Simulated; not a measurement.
Crystal: HgS.

```
Hg S
1.0
     0.00000    2.79076    2.79076
     2.79076    0.00000    2.79076
     2.79076    2.79076    0.00000
Hg S
1 1
Direct
  0.00000 0.00000 0.00000
  0.50000 0.50000 0.50000
```

Measurements of this composition are mostly on another form, of space group No. 152.

| Property | Result |
| --- | --- |
| Program | unnamed code |
| Task | relaxation of cell and atoms |
| Functional | HF |
| Potentials or basis | built-in PAW |
| Cutoff | 420 eV (not typed: the program's choice for these potentials) |
| k mesh | 4 × 4 × 4 |
| Occupations | fermi-dirac, width 0.05 eV |
| Spin | no spin polarisation |

At the start: volume 21.74 Å³/atom.

Task: Where does the relaxation end?

Result: It ends after 5 steps and the volume is 22.86 Å³/atom (+5.2 %); space group Fm-3m (No. 225, to 0.05 Å).

Step by step:
| step | energy change (eV) | largest force (eV/Å) | volume (Å³) |
| --- | --- | --- | --- |
| 1 | 0.0000 | 0.0000 | 43.47 |
| 2 | 0.0112 | 0.0000 | 48.21 |
| 3 | -0.0219 | 0.0000 | 45.98 |
| 4 | -0.0228 | 0.0000 | 45.73 |
| 5 | -0.0296 | 0.0000 | 45.73 |

Final structure:
```xyz
2
Lattice="0.0000 2.8383 2.8383 2.8383 0.0000 2.8383 2.8383 2.8383 0.0000" Properties=species:S:1:pos:R:3 pbc="T T T"
Hg    0.0000    0.0000    0.0000
S     2.8383    2.8383    2.8383
```

Caveat: the k mesh is coarse (spacing up to 0.49 Å⁻¹), so the values aren't converged, least of all with exact exchange; the plane-wave basis is chosen anew once the cell has moved, so the energies of steps on either side of that aren't comparable; the pressure holds a Pulay correction of +0.4 GPa for the finite cutoff; the PAW data sets come from PBE, with cores solved anew for the run's functional, which leaves a small shift of forces and pressure.

Timing: the HF cell relaxation behind this (2 atoms in its input) needed 43 s of wall time on 2 threads of Arm Neoverse V1, with a peak memory of 0.64 GiB. Launch command: `dft run input.yaml --threads 2 --pin off --max-ram 5632MiB --backend cpu --events-out ev --progress --plain --runs-dir out`. The host was shared with other jobs. The program was a development build.
